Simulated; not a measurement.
Clean, relaxed (010) surface of TiAl2, space group Cmmm (No. 65) (top face towards +c; atoms held fixed, by place in the list: 1, 2, 3, 4, 5, 6, 7, 8, 9, 10, 11, 12, 13, 14, 15, 16):

```xyz
32
Lattice="7.8665 0.0000 0.0000 0.0000 8.0155 0.0000 0.0000 0.0000 23.0747" Properties=species:S:1:pos:R:3 pbc="T T T"
Al    1.9666    0.0000    8.5000
Al    1.9666    4.0077    8.5000
Al    5.8999    0.0000    8.5000
Al    5.8999    4.0077    8.5000
Al    3.9333    2.0039    8.5000
Al    3.9333    6.0116    8.5000
Al    0.0000    2.0039    8.5000
Al    0.0000    6.0116    8.5000
Ti    3.9333    0.0000   10.3956
Ti    3.9333    4.0077   10.3956
Ti    0.0000    0.0000   10.3956
Ti    0.0000    4.0077   10.3956
Al    5.8999    2.0039   10.6007
Al    5.8999    6.0116   10.6007
Al    1.9666    2.0039   10.6007
Al    1.9666    6.0116   10.6007
Al    3.9333    2.0039   12.5088
Al    3.9333    6.0116   12.5088
Al    0.0000    2.0039   12.5088
Al    0.0000    6.0116   12.5088
Ti    5.8999    0.0000   12.6779
Ti    5.8999    4.0077   12.6779
Ti    1.9666    0.0000   12.6779
Ti    1.9666    4.0077   12.6779
Al    3.9333    0.0000   14.6239
Al    3.9333    4.0077   14.6239
Al    0.0000    0.0000   14.6239
Al    0.0000    4.0077   14.6239
Al    5.8999    2.0039   14.6263
Al    5.8999    6.0116   14.6263
Al    1.9666    2.0039   14.6263
Al    1.9666    6.0116   14.6263
```

The calculation used DFT PBE, scalar-relativistic, plane waves, PAW. Plane waves to 420 eV, a k mesh through Γ of 4×4×1 on the computed 32-atom cell and Gaussian smearing (0.10 eV); no spin polarisation. The cell repeats along c with a dipole correction in the vacuum.

H$_{2}$ is adsorbed on the top face, one adsorbate per 63.1 Å², and relaxed from 2 starting sites (fractions of a and b). The adsorption energy is E(slab + adsorbate) − E(slab) − E(free adsorbate, spin-polarised where open-shell). Heights count from the highest slab atom after relaxation. With the adsorbate the cell is lengthened along c to keep the vacuum.

```json
{"start": "top (Al) at (0.25, 0.75)", "ends at": "not bound", "E_ads (eV)": "-0.01", "height (Å)": "3.83"}
{"start": "bridge (Al-Al) at (0.37, 0.37)", "ends at": "not bound", "E_ads (eV)": "-0.01", "height (Å)": "3.40"}
```

It doesn't bind at this level of theory (ends above -0.1 eV count as unbound; no dispersion correction).

Each end is the local minimum or symmetric point that its start leads to. The slab is only 6.1 Å thick, so the energies aren't converged with thickness.

Wall-clock times, where recorded: PBE cell relaxation (6 atoms), 4.3 min on one thread; PBE relaxation (4 runs, 2 to 34 atoms), 28 s to 15 min each on 1 to 4 threads. They ran on Intel Xeon 6975P-C (Granite Rapids) or Intel Xeon at 2.5 GHz (Skylake/Cascade Lake), where recorded. Launch command of the longest: `dft run input.yaml --threads 4 --pin off --max-ram 10240MiB --backend cpu --events-out ev --progress --plain --runs-dir out`. This isn't a like-for-like benchmark. Some hosts were shared with other jobs. The program was a development build.
